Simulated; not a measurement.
## Sensitivity of the gradients in Nb₂C to the input

Cell: a computed structure from the Materials Project (it need not be an observed phase), taken as it stands.

```cif
data_Nb2C
_symmetry_space_group_name_H-M 'Pnma'
_symmetry_Int_Tables_number 62
_cell_length_a 11.0356
_cell_length_b 3.1063
_cell_length_c 4.9923
_cell_angle_alpha 90.000
_cell_angle_beta 90.000
_cell_angle_gamma 90.000
loop_
_atom_site_label
_atom_site_type_symbol
_atom_site_symmetry_multiplicity
_atom_site_Wyckoff_symbol
_atom_site_fract_x
_atom_site_fract_y
_atom_site_fract_z
Nb1 Nb 4 c 0.2970 0.7500 0.7335
Nb3 Nb 4 c 0.5463 0.2500 0.7536
C C 4 c 0.3755 0.2500 0.9896
```

One atom of each set is listed.

Reference run. All values are calculated (DFT, PBE, plane waves and PAW (field gradients read without the response of the frozen cores, which leaves them typically 4 to 6 % off), scalar-relativistic, 420 eV cutoff, Γ-centred 3×11×7 k-points, Fermi–Dirac smearing 0.05 eV), not measured.

(1) The input is changed as follows: `basis.ecutrho_ratio`: not typed → 8; `scf.mixing.algorithm`: not typed → anderson; `scf.mixing.beta`: not typed → 0.2; `kpoints.mp_grid.grid`: [3, 11, 7] → [4, 14, 9]. What happens to V_zz (10²¹ V/m²) and η?

## Answers

(1) 

```
site  V_zz reference  η reference  V_zz changed  η changed
 Nb1           -7.00         0.41         -6.99       0.42
 Nb3           -2.87         0.31         -2.87       0.30
   C           -0.37         0.95         -0.37       0.95
```

No V_zz moves by more than 0.01. SCF iterations: 7 and 10.

On the reference run: The largest force is 0.3 eV/Å, so the atoms aren't at the calculated equilibrium and relaxing them would move these values. With no gap above 0.1 eV, as in a metal, the gradients can converge slowly in k. Without spin–orbit coupling (the program notes it for Nb) the gradients can shift by some per cent, and by up to a factor of two, as the program warns.

Of two timed runs behind this (inputs of 12 atoms), the shorter needed 47 s of wall time and the longer 2.3 min, on one thread of Intel Xeon Platinum 8259CL (Skylake/Cascade Lake). Launch command: `dft run input.yaml --threads 1 --pin off --max-ram 3072MiB --backend cpu --events-out ev --progress --plain --runs-dir out`. The hosts were shared, and the program was a development build.
